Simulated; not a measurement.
Formation energy of LaAl2Ge2

Computed with an electronic-structure code (plane waves, PAW, 500 eV cutoff): r²SCAN, scalar-relativistic, no spin polarisation, Γ-centred 8×8×4 mesh, 0.05 eV Gaussian smearing; PAW files: the program's generated set soft_2.

The chain of runs began from a cell as deposited in COD, expanded in volume.

The structure is trigonal, space group P-3m1 (No. 164). Conventional cell: a = 4.277 Å, b = 4.277 Å, c = 7.086 Å, α = 90.00°, β = 90.00°, γ = 120.00°. La (site symmetry -3m) is surrounded by 6 Ge at 3.14 Å and 6 Al at 3.58 Å. Al (site symmetry 3m) is surrounded by 4 Ge at 2.55 to 2.57 Å. Ge (site symmetry 3m) is surrounded by 4 Al at 2.55 to 2.57 Å. (Shells end 15 % past the nearest neighbour.)

The elements were computed in their standard states with the same datasets, cutoff and functional. Total energies depend on the potentials used, so only differences within one code and one set of settings carry meaning.

Energy of the relaxed cell (5 atoms, smearing extrapolated to zero): -15954.049 eV. Elements, in eV/atom: La -6264.678, Al -540.408, Ge -4302.907.

Task: What is the formation energy?

Result: [-15954.049 − (1 × -6264.678 + 2 × -540.408 + 2 × -4302.907)] / 5 = -0.55 eV/atom, or -53 kJ per mole of atoms.

The value is for 0 K, without zero-point energy. A negative value shows stability against the elements alone, not against other compounds or structures.

The calculation's cell holds 45 valence electrons, an odd number. Without magnetic order each band takes two, so one stays part-filled and the crystal must be a metal. (Only strong correlation, outside this picture, could make a Mott insulator of it.)

Spin–orbit coupling, which matters for such heavy elements, is left out. Spin polarisation wasn't tried.

Timing: the r2SCAN single point behind this (5 atoms in its input) took 35 s of wall time on 4 threads of Arm Neoverse V1, with a peak memory of 0.89 GiB. Command: `dft run input.yaml --threads 4 --pin off --max-ram 8192MiB --backend cpu --events-out ev --progress --plain --runs-dir out`. The host was shared with other jobs. The program was a development build.
